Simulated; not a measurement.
Input, command and steps of a relaxation.

```yaml
crystal:
  lattice:
    - [2.0452470574, 1.1808239392, 6.6787192491]
    - [-2.0452470574, 1.1808239392, 6.6787192491]
    - [0.0, -2.3616478783, 6.6787192491]
  atoms:
    - { symbol: Al, position: [0.9997014526, 0.9997014526, 0.9997014526] }
    - { symbol: Ga, position: [0.5002093934, 0.5002093934, 0.5002093934] }
    - { symbol: As, position: [0.1248616695, 0.1248616695, 0.1248616695] }
    - { symbol: As, position: [0.6252284845, 0.6252284845, 0.6252284845] }
basis:
  ecutwfc: 500
kpoints:
  mp_grid: { grid: [12, 12, 12] }
hamiltonian:
  xc: r2scan
scf:
  occupations: { method: gaussian, width: 0.02 }
output:
  forces: true
  stress: true
  eigenvalues: true
relax:
  adjacent_minimum: "off"
  f_tol: 0.01
  max_steps: 30
  cell: { stress_tol: 0.1, fix: [volume] }
```

```bash
dft run input.yaml --threads 1 --pin off --max-ram 2560MiB --backend cpu --events-out ev --progress --plain --runs-dir out
```

Theory: DFT r2SCAN, scalar-relativistic, plane waves, PAW.

The volume is held at 1.06 times that of the relaxed cell.

Of 3 frames 3 are shown, positions in Å and forces in eV/Å; the SCF threshold varies from step to step. Steps run on the plane waves of an earlier cell, with a Pulay correction in the pressure. The basis is chosen afresh for the last frame, the zero of the energies, and at times for earlier ones too; energy and pressure step there, also at an unchanged geometry.

```xyz
4
Lattice="2.0452 1.1808 6.6787 -2.0452 1.1808 6.6787 0.0000 -2.3616 6.6787" Properties=species:S:1:pos:R:3:forces:R:3 pbc="T T T" step=1 free_energy_over_end_meV_per_atom=0.00 pressure_GPa=-3.79
Al    0.0000    0.0000   20.0302    0.0000    0.0000   -0.0026
Ga    0.0000    0.0000   10.0223    0.0000    0.0000   -0.0016
As    0.0000    0.0000    2.5017    0.0000    0.0000   -0.0072
As    0.0000    0.0000   12.5272    0.0000    0.0000    0.0113
4
Lattice="2.0453 1.1809 6.6783 -2.0453 1.1809 6.6783 0.0000 -2.3617 6.6783" Properties=species:S:1:pos:R:3:forces:R:3 pbc="T T T" step=2 free_energy_over_end_meV_per_atom=0.00 pressure_GPa=-3.79
Al    0.0000    0.0000   20.0284    0.0000    0.0000    0.0023
Ga    0.0000    0.0000   10.0218    0.0000    0.0000   -0.0027
As    0.0000    0.0000    2.5007    0.0000    0.0000    0.0032
As    0.0000    0.0000   12.5276    0.0000    0.0000   -0.0027
4
Lattice="2.0453 1.1809 6.6783 -2.0453 1.1809 6.6783 0.0000 -2.3617 6.6783" Properties=species:S:1:pos:R:3:forces:R:3 pbc="T T T" step=3 free_energy_over_end_meV_per_atom=0.00 pressure_GPa=-3.79
Al    0.0000    0.0000   20.0284    0.0000    0.0000    0.0023
Ga    0.0000    0.0000   10.0218    0.0000    0.0000   -0.0027
As    0.0000    0.0000    2.5007    0.0000    0.0000    0.0032
As    0.0000    0.0000   12.5276    0.0000    0.0000   -0.0027
```

The run took 2.2 min on 1 thread of Intel(R) Xeon(R) 6975P-C (Granite Rapids) (shared host), peak memory 0.97 GiB.